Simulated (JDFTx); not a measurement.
The system is Bi2S2O.

```
Bi S O
1.0
     3.95410    0.00000    0.00000
     0.00000    3.95410    0.00000
     0.00000    0.00000   14.05058
Bi S O
4 4 2
Direct
  0.00000 0.50000 0.41091
  0.50000 0.00000 0.58909
  0.50000 0.00000 0.13350
  0.00000 0.50000 0.86650
  0.50000 0.00000 0.31251
  0.00000 0.50000 0.68749
  0.00000 0.50000 0.10569
  0.50000 0.00000 0.89431
  0.50000 0.50000 0.50000
  0.00000 0.00000 0.50000
```

The cell comes from a database or a generator and needn't be the stable form of this composition.

A run of JDFTx 1.7.0 (patched build) on this cell left the log below. Logs are shortened: lines on timing, memory, paths and dates and some standing lists are left out, and cuts for length are marked.

```text
*************** JDFTx 1.7.0 (patched build) ***************

Input parsed successfully to the following command list (including defaults):
[... the input with its defaults ...]

---------- Setting up symmetries ----------

Found 16 point-group symmetries of the bravais lattice
Found 16 space-group symmetries with basis
Applied RMS atom displacement 0 bohrs to make symmetries exact.

---------- Initializing the Grid ----------
R =
[      7.47217            0            0  ]
[            0      7.47217            0  ]
[            0            0      26.5517  ]
unit cell volume = 1482.47
G =
[   0.840878          0          0  ]
[          0   0.840878          0  ]
[          0          0   0.236639  ]
Minimum fftbox size, Smin = [  64  64  220  ]
Chosen fftbox size, S = [  64  64  224  ]

---------- Initializing tighter grid for wavefunction operations ----------
R =
[      7.47217            0            0  ]
[            0      7.47217            0  ]
[            0            0      26.5517  ]
unit cell volume = 1482.47
G =
[   0.840878          0          0  ]
[          0   0.840878          0  ]
[          0          0   0.236639  ]
Minimum fftbox size, Smin = [  44  44  156  ]
Chosen fftbox size, S = [  48  48  160  ]

---------- Exchange Correlation functional ----------
Initalized Slater LDA exchange.
Initalized Perdew-Wang LDA correlation.

---------- Setting up pseudopotentials ----------
Width of ionic core gaussian charges (only for fluid interactions / plotting) set to 0

Reading pseudopotential file 'pseudo/Bi.upf':
  'Bi' pseudopotential, 'SLA  PW   NOGX NOGC' functional
  Generated using ONCVPSP code by D. R. Hamann
  15 valence electrons, 3 orbitals, 6 projectors, 1001 radial grid points, with lMax = 2
    5D    l: 2   occupation: 10.0   eigenvalue: -0.999159
    6S    l: 0   occupation:  2.0   eigenvalue: -0.542357
    6P    l: 1   occupation:  3.0   eigenvalue: -0.175243
  Core radius for overlap checks: 2.36 bohrs.

Reading pseudopotential file 'pseudo/S.upf':
[... 195 lines left out ...]
SCF: Cycle:  2   F: -359.348330592038678   dF: -6.236e-05   |Residual|: 9.410e-04   |deigs|: 4.092e-04
	FillingsUpdate:  mu: +0.332439634  nElectrons: 96.000000
SCF: Cycle:  3   F: -359.348348468853033   dF: -1.788e-05   |Residual|: 5.286e-04   |deigs|: 2.979e-04
	FillingsUpdate:  mu: +0.332311596  nElectrons: 96.000000
SCF: Cycle:  4   F: -359.348354997307979   dF: -6.528e-06   |Residual|: 3.026e-04   |deigs|: 1.887e-04
	FillingsUpdate:  mu: +0.332279990  nElectrons: 96.000000
SCF: Cycle:  5   F: -359.348355435854387   dF: -4.385e-07   |Residual|: 1.079e-04   |deigs|: 6.180e-05
	FillingsUpdate:  mu: +0.332274104  nElectrons: 96.000000
[... 480 lines left out ...]
-------- Electronic minimization -----------
Will mix electronic density at each iteration.
	FillingsUpdate:  mu: +0.356276889  nElectrons: 96.000000
	FillingsUpdate:  mu: +0.361164226  nElectrons: 96.000000
SCF: Cycle:  0   F: -359.316119597369720   dF: -5.813e-02   |Residual|: 1.288e-01   |deigs|: 1.718e-03
	FillingsUpdate:  mu: +0.359288120  nElectrons: 96.000000
SCF: Cycle:  1   F: -359.347835895697415   dF: -3.172e-02   |Residual|: 4.429e-02   |deigs|: 2.854e-03
	FillingsUpdate:  mu: +0.359366849  nElectrons: 96.000000
[... 12 further cycles ...]
SCF: Cycle: 14   F: -359.351184972903297   dF: -6.630e-10   |Residual|: 2.666e-06   |deigs|: 1.306e-07
	FillingsUpdate:  mu: +0.357792401  nElectrons: 96.000000
SCF: Cycle: 15   F: -359.351184973244585   dF: -3.413e-10   |Residual|: 1.143e-06   |deigs|: 5.001e-07
SCF: Converged (|Delta E|<1.000000e-09 for 2 iters).

Setting wave functions to eigenvectors of Hamiltonian
LatticeMinimize: 	Wolfe criterion not satisfied: alpha: 1  (E-E0)/|gdotd0|: 0.296581  gdotd/gdotd0: -1.58906 (taking cubic step)

-------- Electronic minimization -----------
Will mix electronic density at each iteration.
	FillingsUpdate:  mu: +0.357792401  nElectrons: 96.000000
	FillingsUpdate:  mu: +0.355041493  nElectrons: 96.000000
SCF: Cycle:  0   F: -359.349302496564690   dF: +1.751e-03   |Residual|: 9.231e-03   |deigs|: 1.745e-05
	FillingsUpdate:  mu: +0.355878349  nElectrons: 96.000000
SCF: Cycle:  1   F: -359.350727788750930   dF: -1.425e-03   |Residual|: 4.469e-03   |deigs|: 1.001e-03
	FillingsUpdate:  mu: +0.356067390  nElectrons: 96.000000
[... 9 further cycles ...]
SCF: Cycle: 11   F: -359.351223371082767   dF: -7.730e-10   |Residual|: 1.863e-06   |deigs|: 1.573e-07
	FillingsUpdate:  mu: +0.356860183  nElectrons: 96.000000
SCF: Cycle: 12   F: -359.351223371442302   dF: -3.595e-10   |Residual|: 1.322e-06   |deigs|: 2.022e-07
SCF: Converged (|Delta E|<1.000000e-09 for 2 iters).
[... 351 lines left out ...]
# Energy components:
   Eewald =     -248.3117759436110532
       EH =      108.4617906760885262
     Eloc =     -292.9774985343551634
      Enl =      -60.0342992404530662
      Exc =     -106.6140245252562693
 Exc_core =       45.6789868612630912
       KE =      194.4455913123031223
-------------------------------------
     Etot =     -359.3512293940208338
       TS =        0.0000000004392890
-------------------------------------
        F =     -359.3512293944601197

LatticeMinimize: Iter:  11  F: -359.351229394460120  |grad|_K:  1.564e-04  alpha:  1.000e+00  linmin: -3.959e-01
LatticeMinimize: Converged (|Delta F|<1.000000e-06 for 2 iters).

#--- Lowdin population analysis ---
# oxidation-state Bi +1.197 +1.197 +0.744 +0.744
# oxidation-state S -0.494 -0.494 -0.473 -0.473
# oxidation-state O -0.769 -0.769

Dumping 'run.eigStats' ...
	eMin: -0.503221 at state 2 ( [ +0.333333 +0.333333 +0.000000 ] spin 0 )
	HOMO: +0.321875 at state 1 ( [ +0.000000 +0.333333 +0.000000 ] spin 0 )
	mu  : +0.357409
	LUMO: +0.389450 at state 0 ( [ +0.000000 +0.000000 +0.000000 ] spin 0 )
	eMax: +0.559654 at state 2 ( [ +0.333333 +0.333333 +0.000000 ] spin 0 )
	HOMO-LUMO gap: +0.067576
	Optical gap  : +0.076548 at state 1 ( [ +0.000000 +0.333333 +0.000000 ] spin 0 )
Done!
[note: mu as printed may lie anywhere between the filled and the empty levels]
```

Q: What input gives this log?

A: Relaxation of cell and atoms with LDA, no spin polarisation. The files as run (others can give the same):

Bi2S2O.in
```
lattice \
    7.4721686961     0.0000000000     0.0000000000 \
    0.0000000000     7.4721686961     0.0000000000 \
    0.0000000000     0.0000000000    26.5517472985
coords-type Lattice
ion Bi     0.0000000000     0.5000000000     0.4109068600 1
ion Bi     0.5000000000     0.0000000000     0.5890931400 1
ion Bi     0.5000000000     0.0000000000     0.1335041700 1
ion Bi     0.0000000000     0.5000000000     0.8664958300 1
ion S      0.5000000000     0.0000000000     0.3125124800 1
ion S      0.0000000000     0.5000000000     0.6874875200 1
ion S      0.0000000000     0.5000000000     0.1056865900 1
ion S      0.5000000000     0.0000000000     0.8943134100 1
ion O      0.5000000000     0.5000000000     0.5000000000 1
ion O      0.0000000000     0.0000000000     0.5000000000 1

ion-species pseudo/Bi.upf
ion-species pseudo/S.upf
ion-species pseudo/O.upf
elec-cutoff 42 336
elec-ex-corr lda-PW
kpoint-folding 3 3 1
elec-smearing Fermi 0.0018374661
elec-n-bands 60
electronic-SCF nIterations 100 energyDiffThreshold 1e-09
electronic-minimize nIterations 30 energyDiffThreshold 1e-7
forces-output-coords Cartesian
lattice-minimize nIterations 40 energyDiffThreshold 1e-6

dump-name run.$VAR
dump End Ecomponents EigStats BandEigs Kpoints Forces Stress ElecDensity Dtot KEdensity
```

Potentials or basis: PseudoDojo-SR-LDA-0.4.1-standard with smoothed tails.
Launch:
```console
$ jdftx -c 2 -i Bi2S2O.in -o Bi2S2O.out
```

Caveat: the k mesh is coarse (spacing up to 0.53 Å⁻¹), so the values aren't converged; spin-orbit coupling is left out, which as a rule narrows the gap of such compounds by several tenths of an eV; an odd mesh through Γ misses points on the zone boundary, where band edges often lie.

Timing: the LDA cell relaxation behind this (10 atoms in its input) needed 20 min on 2 threads of Arm Neoverse V1. The host was shared with other jobs.
